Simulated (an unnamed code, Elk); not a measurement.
## PtS2: Fourier components of the all-electron density

```
CELL_PARAMETERS angstrom
3.54320 0.00000 0.00000
-1.77160 3.06850 0.00000
0.00000 0.00000 5.03880
ATOMIC_POSITIONS crystal
Pt 0.00000 0.00000 0.00000
S 0.33333 0.66667 0.25000
S 0.66667 0.33333 0.75000
```

Atom numbers follow the list: Pt1, S2, S3.

The cell is COD entry 1534743, as deposited and not checked against the literature; nothing was relaxed. Its inner coordinates are ideal values, not refined ones.

No spin–orbit coupling, which matters for the heavy atoms here.

These are results of DFT, PBE, all-electron APW+lo, Dirac cores, scalar-relativistic bands (Elk 11.2.3 with local patches), not measurements.

The runs use a Γ-centred 11×11×7 k mesh, Fermi–Dirac smearing of 0.0544 eV, R·Kmax = 8 on the mean sphere radius, lmax = 10, no spin polarisation; Elk's stock basis has no local orbital for empty d or f shells, so empty levels can lie too high; the unnamed code's LAPW agrees with Elk's plain run of this crystal within 0.15 eV in the gap (where the two part, Elk's levels and gaps are left out).

|F| is in electrons for the cell listed above (3 atoms), for atoms at rest (no thermal factor, no anomalous dispersion); h k l refer to that cell's reciprocal vectors, one member of each set of equal d and |F|.

```
  h k l  count   d (Å)  sin θ/λ (1/Å)  F modulus (e)
  0 0 1      2  5.0388          0.099          74.03
  1 0 0      6  3.0685          0.163              ?
  0 1 1      6  2.6208          0.191          86.67
 0 1 -1      6  2.6208          0.191          47.00
  0 0 2      2  2.5194          0.198          43.85
  0 1 2      6  1.9472          0.257          71.31
  1 0 2      6  1.9472          0.257          71.38
 2 -1 0      6  1.7716          0.282          78.35
  0 0 3      2  1.6796          0.298          58.51
 2 -1 1     12  1.6713          0.299              ?
  2 0 0      6  1.5343          0.326          47.87
  0 1 3      6  1.4733          0.339          41.06
 0 1 -3      6  1.4733          0.339          70.43
 0 2 -1      6  1.4677          0.341          70.32
 2 -2 1      6  1.4677          0.341          41.10
1 -2 -2     12  1.4492          0.345          38.56
2 -2 -2      6  1.3104          0.382          61.08
  0 2 2      6  1.3104          0.382          61.23
  0 0 4      2  1.2597          0.397              ?
  1 1 3     12  1.2189          0.410          51.39
```

(1) Fill in the row 2 -1 1.

(2) Fill in the row 0 0 4.

(3) Fill in the row 1 0 0.

(4) What is F(000)?

## Answers

(1) |F| = 58.39 e.

(2) |F| = 67.85 e.

(3) |F| = 56.85 e.

(4) The number of electrons in the cell, 110.

Wall-clock with 3 atoms in the input: unnamed code, 94 s on one thread of Arm Neoverse V1. Time covers all that its run computed. Some hosts were shared with other jobs. The unnamed code was a development build.
